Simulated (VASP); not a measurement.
Wanted: the native input for a VASP 6.6.1 run.

- Task: single point
- Functional: RPBE
- Potentials or basis: VASP PAW PBE potentials, release 54 (Sn_d, Ni)
- Cutoff: 520 eV
- k mesh: 8 × 8 × 8
- Occupations: gaussian, width 0.05 eV
- Spin: collinear spin, ferromagnetic start
- Starting moments: [0.0, 1.0, 1.0, 1.0] μB
- Further INCAR settings: ALGO = Normal; EDIFF = 1e-06; NBANDS = 34

The structure of Ni3Sn lies in POSCAR:

```
Ni3Sn
1.0
    0.0000000000      2.9900000000      2.9900000000
    2.9900000000      0.0000000000      2.9900000000
    2.9900000000      2.9900000000      0.0000000000
Sn Ni
1 3
Direct
    0.0000000000      0.0000000000      0.0000000000
    0.7500000000      0.7500000000      0.7500000000
    0.2500000000      0.2500000000      0.2500000000
    0.5000000000      0.5000000000      0.5000000000
```

One way to write it, as run:

INCAR

```
  ALGO = Normal
  EDIFF = 1E-6
  ENCUT = 520
  GGA = RP
  ISIF = 2
  ISMEAR = 0
  ISPIN = 2
  LASPH = T
  LCHARG = F
  LMAXMIX = 4
  LORBIT = 11
  LREAL = F
  LWAVE = F
  MAGMOM = 0 1 1 1
  NBANDS = 34
  NELM = 120
  PREC = Accurate
  SIGMA = 0.05
```

KPOINTS

```
k-points
0
Gamma
  8 8 8
```

Potentials or basis: VASP PAW PBE potentials, release 54 (Sn_d, Ni).

Command:

```bash
$ cat potpaw_PBE.54/Sn_d/POTCAR potpaw_PBE.54/Ni/POTCAR > POTCAR
$ mpirun -np 1 vasp_std > vasp.out
```

Results of the run:

```yaml
Pressure: 1.1 GPa
Band_gap_on_the_k_mesh: none (metal or under the smearing width)
Net_moment: 0.00 μB per cell
Valence_electrons_inside_the_program's_atomic_spheres: Sn 12.46; Ni 9.28, 9.17
```

Caveat: the PAW data sets were made with another functional, which shifts forces and pressure a little.

It took 57 s on 1 thread of Intel(R) Xeon(R) 6975P-C (Granite Rapids), on a shared host, peak memory 0.25 GiB.
